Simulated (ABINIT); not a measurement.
## SiC (Moissanite 3C) in ABINIT: the effect of potentials

The system is SiC (Moissanite 3C).

```
Si C
1.0
     0.00000    2.17900    2.17900
     2.17900    0.00000    2.17900
     2.17900    2.17900    0.00000
Si C
1 1
Direct
  0.00000 0.00000 0.00000
  0.75000 0.75000 0.75000
```

Alike in all runs:

* Program: ABINIT 10.8.3 (patched build)
* Task: equation of state
* k mesh: 10 × 10 × 10
* Occupations: fermi-dirac, width 0.05 eV
* Spin: no spin polarisation

**Question.** One run gave: V0 of scaled cells 10.33 Å³/atom; B0 226 GPa. Which potentials did it use?
A. SG15 NC PBE v1.2
B. unnamed-code NC r2SCAN
C. SPMS NC PBE v1.0
D. unnamed-code NC PBE
E. PseudoDojo NC SR PBE v0.5 stringent

**Answer.** B.

```tsv
potentials	functional	cutoff	V0 of scaled cells (Å³/atom)	B0 (GPa)
PseudoDojo NC SR PBE v0.5 stringent	PBE	1116 eV	10.50	212
unnamed-code NC PBE	PBE	1116 eV	10.51	212
JTH PAW PBE v2.0	PBE	517 eV	10.48	209
unnamed-code NC r2SCAN	r2SCAN	1442 eV	10.33	226
SG15 NC PBE v1.2	PBE	1088 eV	10.51	211
SPMS NC PBE v1.0	PBE	952 eV	10.50	212
```

Caveats: pressures at fixed basis lie under the slope of the energies.

Not every run made on this cell is shown here.

Wall times with 2 atoms in the input: PBE equation of state (5 runs), 42 s to 1.8 min each on one thread of Arm Neoverse V1; r2SCAN equation of state, 14 min on 4 MPI ranks of Intel Xeon Platinum 8175M (Skylake/Cascade Lake). This isn't a like-for-like benchmark. The hosts were shared, so the times are rough.
